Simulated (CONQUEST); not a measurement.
The system is NbTe.

```xyz
4
Lattice="3.6942 0.0000 0.0000 0.0000 3.7030 0.0000 0.0000 0.0000 6.4137" Properties=species:S:1:pos:R:3 pbc="T T T"
Te    0.0000    0.0000    4.2758
Te    0.0000    1.8515    1.0690
Nb    1.8471    0.0000    0.0000
Nb    1.8471    1.8515    3.2069
```

The cell comes from a database or a generator and needn't be the stable form of this composition.

```yaml
Program: CONQUEST 1.3
Task: single point
Functional: PBEsol
Potentials_or_basis: PseudoDojo NC PBEsol, DZP, grid cutoff 120 Ha
k_mesh: 7 × 7 × 4
Occupations: fermi-dirac, width 0.05 eV
Spin: no spin polarisation
```

On this cell: pressure -3.3 GPa; largest force 0.008 eV/Å; band gap on the k mesh none (metal or under the smearing width).

The same run follows on a disturbed copy (atoms moved at random, drawn with an rms of 0.05 Å):

```xyz
4
Lattice="3.6942 0.0000 0.0000 0.0000 3.7030 0.0000 0.0000 0.0000 6.4137" Properties=species:S:1:pos:R:3 pbc="T T T"
Te    3.6734    1.8398    1.0731
Te    3.6734    3.6913    4.2800
Nb    1.8724    1.8402    3.2047
Nb    1.8724    3.6917    6.4116
```

Q: What does the disturbed cell give?

A: The energy (extrapolated to zero smearing) moves by +5.5 meV/atom; pressure -3.0 GPa; largest force 0.474 eV/Å; band gap on the k mesh none (metal or under the smearing width).

Forces in eV/Å, atoms in the order of the input:
```
Te   0.453 -0.005 -0.066
Te   0.453 -0.005 -0.066
Nb  -0.470 -0.003  0.064
Nb  -0.470 -0.003  0.064
```

Stress tensor (GPa, compression positive):
```
-2.93  0.01  0.01
 0.01 -3.13  0.01
 0.01  0.01 -2.98
```

The forces don't sum to zero, so they hold noise of the program's grid.

Caveats: the box holds several primitive cells, so bands are folded and the points are those of the box's own zone; the basis of atomic orbitals isn't converged, which shifts pressures, moduli and gaps.

Of two timed runs behind this (PBEsol single point), the shorter needed 2.1 min of wall time and the longer 2.6 min, on one thread of Intel Xeon Platinum 8259CL (Skylake/Cascade Lake). Launch command: `OMP_NUM_THREADS=1 Conquest`. The hosts were shared with other jobs, which can slow a run.
